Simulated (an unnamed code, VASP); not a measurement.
Two plane-wave programs on HfB

```
Hf B
1.0
     0.00000    2.31000    2.31000
     2.31000    0.00000    2.31000
     2.31000    2.31000    0.00000
Hf B
1 1
Cartesian
  2.3447 2.3447 2.3100
  0.0000 0.0000 0.0000
```

Alike in both runs: task single point; functional PBE; k mesh 6 × 6 × 6; occupations fermi-dirac, width 0.1 eV; no spin polarisation.

|  | VASP | unnamed code |
| --- | --- | --- |
| version | VASP 6.6.1 | unnamed code |
| potentials or method | VASP PAW PBE potentials, release 64 (Hf_pv, B) | plane waves, PAW |
| plane-wave cutoff (eV) | 520 | 420 |
| valence electrons in the cell | 13 | 29 |

The unnamed code gave:

| Property | Result |
| --- | --- |
| gap on the k mesh at the Fermi level (eV) | none |
| rms of the force components (eV/Å) | 0.343 |

What did VASP give for the same quantities?

gap on the k mesh at the Fermi level (eV): none; rms of the force components (eV/Å): 0.342.

Atom by atom the forces differ by 0.001 eV/Å (rms over components). A gap of «none» marks a metal or a gap that the smearing closes. The two sets of potentials don't hold the same shells in valence.

Caveats: the k mesh is coarse (spacing up to 0.39 Å⁻¹), so the values aren't converged. Spin-orbit coupling is left out, which matters for the levels of Hf.
